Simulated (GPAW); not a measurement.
Runs of GPAW 26.7.0 on TiO2. Symmetry: P4_2/mnm, No. 136, tetragonal system. Conventional cell: a = 4.600 Å, b = 4.600 Å, c = 2.959 Å, α = 90.00°, β = 90.00°, γ = 90.00°. Ti (site symmetry mmm) has 6 O at 1.95 to 1.98 Å as nearest neighbours. Around O (site symmetry m2m) lie 3 Ti at 1.95 to 1.98 Å. The cell is a database's computed one.

| task | level | potentials or basis | cell | cutoff (eV) | optimizer | fmax | max steps | target pressure | band path | gap on the mesh (eV) | pressure (GPa) | relaxed volume (Å³/atom) | largest force (eV/Å) |
| --- | --- | --- | --- | --- | --- | --- | --- | --- | --- | --- | --- | --- | --- |
| relaxation of cell and atoms | PBE | GPAW PAW data sets (gpaw-data 1.2.1), pw | relaxed to 5 GPa | 800 | BFGS | 0.01 eV/Å | 60 | 5 GPa | - | 1.86 | 4.9 | - | - |
| relaxation of cell and atoms | SOGGA | PAW data sets generated in the run's folder for this functional, pw | relaxed | 800 | BFGS | 0.02 eV/Å | 60 | - | - | 1.85 | 0.1 | (a) | - |
| relaxation of cell and atoms | PW91 | PAW data sets generated in the run's folder for this functional, pw | relaxed | 800 | BFGS | 0.05 eV/Å | 40 | - | - | 1.85 | 0.1 | 10.65 | 0.03 |
| band structure | MS2 | GPAW PAW data sets (gpaw-data 1.2.1), pw | as given | 800 | - | - | - | - | GXMGZRAZ,XR,MA | (c) | 1.0 | - | 0.01 |
| band structure | mBEEF | GPAW PAW data sets (gpaw-data 1.2.1), pw | as given | 800 | - | - | - | - | GXMGZRAZ,XR,MA | 2.29 | 1.2 | - | 0.10 |
| relaxation of cell and atoms | r2SCAN+D3(BJ) | GPAW PAW data sets (gpaw-data 1.2.1), pw | relaxed | 800 | BFGS | 0.05 eV/Å | 60 | - | - | 2.23 | -0.2 | (b) | 0.03 |
| band structure | PBE | SG15 ONCV 1.2, pw | as given | 1100 | - | - | - | - | GXMGZRAZ,XR,MA | 1.91 | 4.4 | - | 0.01 |

Alike in all rows: no spin polarisation; k mesh 4 × 4 × 6; smearing fermi-dirac 0.05 eV.

Fill in the values left out.

(a) 10.36; (b) 10.39; (c) 2.25.

Caveats: the real-space grid changes only in steps as the cell moves (some runs); the PAW data sets were made with another functional, which shifts forces and pressure a little (some runs).

A k mesh can miss the band edges.

Wall times with 6 atoms in the input: PBE band structure, 4.4 min; MS2 band structure, 4.8 min; PBE cell relaxation, 5.7 min; SOGGA cell relaxation, 5.9 min; PW91 cell relaxation, 7.2 min; mBEEF band structure, 8.9 min; r2SCAN+D3(BJ) cell relaxation, 11 min. They ran on one thread of Arm Neoverse V1 or Arm Neoverse V2. Each time covers all that its run computed. The hosts were shared with other jobs, which can slow a run.
